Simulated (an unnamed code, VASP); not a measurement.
**Two plane-wave programs on BAs**

```
B As
1.0
     0.00000    2.39192    2.39192
     2.39192    0.00000    2.39192
     2.39192    2.39192    0.00000
B As
1 1
Cartesian
  0.0000 0.0000 0.0000
  1.1960 1.1960 1.1960
```

Alike in both runs: functional r2SCAN; k mesh 10 × 10 × 10; occupations gaussian, width 0.02 eV; no spin polarisation.

The unnamed code relaxed the structure, and its values are those at the end. VASP's run is a single point on that final structure, the one shown.

|  | VASP | unnamed code |
| --- | --- | --- |
| version | VASP 6.6.1 | unnamed code |
| potentials or method | VASP PAW PBE potentials, release 64 (B, As) | scalar-relativistic, plane waves, PAW |
| plane-wave cutoff (eV) | 520 | 500 |
| valence electrons in the cell | 8 | 18 |

VASP gave:

- gap on the k mesh at the Fermi level (eV): 1.37
- least direct gap on the mesh (eV): 3.44
- pressure (GPa): 0.2

What did the unnamed code give for the same quantities?

gap on the k mesh at the Fermi level (eV): 1.37; least direct gap on the mesh (eV): 3.44; pressure (GPa): 0.0.

The two sets of potentials don't hold the same shells in valence.

Caveats: the PAW data sets were made with another functional, which shifts forces and pressure a little (VASP). r2SCAN opens gaps a little over a GGA but as a rule still falls short of measured ones. A k mesh can miss the band edges.

Cost of the runs:

|  | unnamed code | VASP |
| --- | --- | --- |
| wall time | 17 s | not given |
| run on | 1 thread | 1 core |
| processor | Arm Neoverse V2 | Intel Xeon Platinum 8259CL (Skylake/Cascade Lake) |
| launch command | `dft run input.yaml --threads 1 --pin off --max-ram 2560MiB --backend cpu --events-out ev --progress --plain --runs-dir out` | `mpirun -np 1 vasp_std > vasp.out` |

Each time is that of a single run on a shared host, so it is rough. The unnamed code's time covers its whole relaxation, of 4 steps. The unnamed code was a development build. These times show the scale of the cost.
